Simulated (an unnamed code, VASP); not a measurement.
Cr: VASP beside the unnamed code

```
CELL_PARAMETERS angstrom
-1.44195 1.44195 1.47800
1.44195 -1.44195 1.47800
1.44195 1.44195 -1.47800
ATOMIC_POSITIONS crystal
Cr 0.00000 0.00000 0.00000
```

Change from the starting cell: strain +0.000 along x and y, +0.025 along z, atoms carried along.

Alike in both runs: task single point; functional PBEsol; k mesh 24 × 24 × 24; occupations gaussian, width 0.15 eV; no spin polarisation.

```csv
,VASP,unnamed code
version,VASP 6.6.1,unnamed code
potentials or method,"VASP PAW PBE potentials, release 64 (Cr_pv)","scalar-relativistic, plane waves, PAW"
plane-wave cutoff (eV),520,420
valence electrons in the cell,12,14
```

VASP gave:

| Item | Value |
| --- | --- |
| gap on the k mesh at the Fermi level (eV) | none |
| pressure (GPa) | -22.8 |
| largest component of the traceless stress (GPa) | 4.89 |

Problem. Estimate the unnamed code's values.

Solution. gap on the k mesh at the Fermi level (eV): none; pressure (GPa): -22.3; largest component of the traceless stress (GPa): 4.93.

A gap of «none» marks a metal or a gap that the smearing closes. The two sets of potentials don't hold the same shells in valence.

Caveats: so large a pressure means that the cell lies far from this level's equilibrium, or that cutoff or potentials fall short (VASP); the potentials were made for another functional, which shifts forces and pressure (VASP); the run has no spin polarisation. Spin polarisation is off, so any magnetic state and its effect on volume and gap are missing.

Cost of the runs:

- unnamed code: 8.5 s of wall time on 1 thread of an Arm Neoverse V1, started by `dft run input.yaml --threads 1 --pin off --max-ram 2560MiB --backend cpu --events-out ev --progress --plain --runs-dir out`.

Each time is that of a single run on a shared host, so it is rough. A run may also have computed things that aren't shown. The unnamed code was a development build. These times show the scale of the cost.
